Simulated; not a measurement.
## Al2O3: energy along a strain

Al2O3, R-3, a = 4.771 Å, c = 13.293 Å. This isn't the usual stable structure of the compound. The program: LDA, PAW, 420 eV, Γ-centred 6×6×6 mesh on 10 atoms, Gaussian smearing 0.05 eV; no spin polarisation. Cell vectors (Å): 2.386 1.377 4.431; -2.386 1.377 4.431; 0.000 -2.755 4.431. The cell is strained by x per cent times the pattern (1 1 0 0 0 0) in the order xx yy zz yz xz xy (engineering shears), with fractional coordinates held. y is the free energy over the start, V0 = 8.736 Å³/atom.

| x (%) | y (meV/atom) |
| --- | --- |
| -6.00 | 150.92 |
| -4.50 | 81.76 |
| -3.00 | 34.96 |
| -1.50 | 8.43 |
| 0.00 | 0.00 |
| 1.50 | ? |
| 3.00 | 30.36 |
| 4.50 | 65.99 |
| 5.25 | 88.24 |
| 6.00 | 113.27 |

Q: Fit y = c2 x² + c3 x³ to the other rows, get the stiffness along the pattern, and predict the missing energy.

A: Least squares on the rows shown. y = 3.6619 x² − 0.087138 x³. The clamped-ion stiffness p·C·p = 2 × 36.62 eV × 160.2 / 8.736 Å³ = 1343 GPa. At x = 1.50 the fit asked for gives 7.95 meV/atom. The run gave 7.86 meV/atom, so the fit is 0.09 meV/atom too high, within the rms miss on the fitted rows (0.25 meV/atom).

Time and hardware: 10 of the runs behind this (LDA single point; inputs of 10 atoms) took 2.3 to 3.6 s of wall time each (median 3 s), on 2 threads of AMD EPYC 7R43 (Zen 3) or virtual AMD Turin (Zen 5). The hosts were shared, and the program was a development build.
